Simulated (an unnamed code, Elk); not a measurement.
**unnamed-code LAPW against Elk on BaTiO$_{3}$**

```yaml
crystal:
  lattice:
    - [3.99980, 0.00000, 0.00000]
    - [0.00000, 3.99980, 0.00000]
    - [0.00000, 0.00000, 4.01800]
  atoms:
    - { symbol: Ba, position: [0.00000, 0.00000, 0.00000] }
    - { symbol: Ti, position: [0.50000, 0.50000, 0.50000] }
    - { symbol: O, position: [0.50000, 0.50000, 0.00000] }
    - { symbol: O, position: [0.50000, 0.00000, 0.50000] }
    - { symbol: O, position: [0.00000, 0.50000, 0.50000] }
```

Atoms are numbered in the order listed.

The cell is COD entry 2100860, as deposited and not checked against the literature; nothing was relaxed.

No spin–orbit coupling, which matters for the heavy atoms here.

Levels of theory: DFT, PBE, all-electron LAPW, scalar-relativistic (unnamed code); DFT, PBE, all-electron APW+lo, Dirac cores, scalar-relativistic bands (Elk 11.2.3 with local patches).

For LAPW: a Γ-centred 7×7×7 k mesh, Fermi–Dirac smearing of 0.03 eV, basis error target 1 meV/atom, no spin polarisation. Elk uses a Γ-centred 7×7×7 k mesh, Fermi–Dirac smearing of 0.0544 eV, R·Kmax = 8 on the mean sphere radius, lmax = 10; local orbitals for empty d or f shells were added to the species files.

Levels are in eV from the valence-band top of each run, named by the unnamed code's filling and matched by band index.

Question: Give the gap or its absence and band levels at some symmetry points and field gradients as each program finds them.

Answer: Gap: 1.79 eV, indirect from A (0.5, 0.5, 0.5) to Γ.
```tsv
quantity	unnamed code	Elk	difference
band gap (eV)	1.789	1.784	-0.005
third level below zero at Z (0.000, 0.000, 0.500)	-1.781	-1.785	-0.004
highest filled level at Z (0.000, 0.000, 0.500)	-0.679	-0.690	-0.011
lowest empty level at Z (0.000, 0.000, 0.500)	1.921	1.915	-0.006
third empty level at Z (0.000, 0.000, 0.500)	3.483	3.478	-0.005
third level below zero at A (0.500, 0.500, 0.500)	-0.011	-0.012	-0.001
lowest empty level at A (0.500, 0.500, 0.500)	4.178	4.175	-0.003
third empty level at A (0.500, 0.500, 0.500)	4.199	4.196	-0.003
third level below zero at R (0.000, 0.500, 0.500)	-0.856	-0.859	-0.003
highest filled level at R (0.000, 0.500, 0.500)	-0.061	-0.065	-0.004
lowest empty level at R (0.000, 0.500, 0.500)	3.502	3.497	-0.005
third empty level at R (0.000, 0.500, 0.500)	3.940	3.936	-0.004
Vzz at Ti2 (10²¹ V/m²; the unnamed code by crystal-made datasets)	0.401	0.389	-0.012
Vzz at O3 (10²¹ V/m²; the unnamed code by crystal-made datasets)	2.635	2.813	+0.178
Vzz at O4 (10²¹ V/m²; the unnamed code by crystal-made datasets)	2.434	2.612	+0.178
```

Question: How closely do the listed levels (all under 8 eV) agree, and where least?

Answer: On average within 4 meV; the largest difference is 11 meV, for the highest filled level at Z (0.000, 0.000, 0.500). Mesh, smearing or basis can differ between the runs, so the differences give a measure of numerical error and don't rank the programs.

Wall time of the runs with 5 atoms in the input: unnamed code (2 runs), 16 to 29 s each on 2 threads of Intel Xeon 6975P-C (Granite Rapids). The times give a sense of scale. The hosts were shared, so the times are rough. The unnamed code was a development build.
